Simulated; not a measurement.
# Stress against strain in Sn

```yaml
crystal:
  lattice:
    - [0.00000, 3.24560, 3.24560]
    - [3.24560, 0.00000, 3.24560]
    - [3.24560, 3.24560, 0.00000]
  atoms:
    - { symbol: Sn, position: [0.50000, 0.50000, 0.50000] }
    - { symbol: Sn, position: [0.75000, 0.75000, 0.75000] }
```

Atom numbers follow the list: Sn1, Sn2.

The cell is COD entry 9008568, as deposited and not checked against the literature; nothing was relaxed.

No spin–orbit coupling, which matters for the heavy atoms here.

All numbers below come from an electronic-structure code, DFT, PBE, all-electron LAPW, scalar-relativistic.

Settings: a Γ-centred 9×9×9 k mesh, Fermi–Dirac smearing of 0.03 eV, basis error target 0.25 meV/atom, no spin polarisation.

The strain is applied along the Cartesian axes of the cell as listed (γ is the engineering shear, twice εxy = εyz = εzx). Fractional coordinates are held (clamped ions).

σ is the change of stress from the unstrained cell, whose pressure is 3.19 GPa (positive in compression); in σ tension is positive, so slopes are stress–strain coefficients at that pressure. In a metal the k mesh adds noise.

Only quantities that a quadratic follows smoothly over the whole series are listed; rougher ones are left out.

| γ | σxy (GPa) |
| --- | --- |
| -0.0300 | -1.73 |
| -0.0100 | -0.54 |
| 0.0000 | 0.00 |
| 0.0100 | 0.52 |
| 0.0200 | 1.02 |
| 0.0300 | 1.50 |

Task: Fit the series and read off the stiffness at zero strain.

Result: Least-squares fits y = p0 + p1 x + p2 x² to the rows give σxy (GPa): p1 = 53.7, p2 = -130. So C44 (clamped ions) = 54 GPa.

Task: One run, at γ = -0.0200, is withheld. Predict its row.

Result: The fits give -1.13; the run gave -1.12.

Time and hardware: 7 timed runs behind this (inputs of 2 atoms) took 47 to 62 s of wall time each (median 51 s), on one thread of Arm Neoverse V1 (where recorded). Launch command of the longest: `dft run input.yaml --threads 1 --pin off --max-ram 3072MiB --backend cpu --events-out ev --progress --plain --runs-dir out`. Some hosts were shared, so the times are rough. The program was a development build.
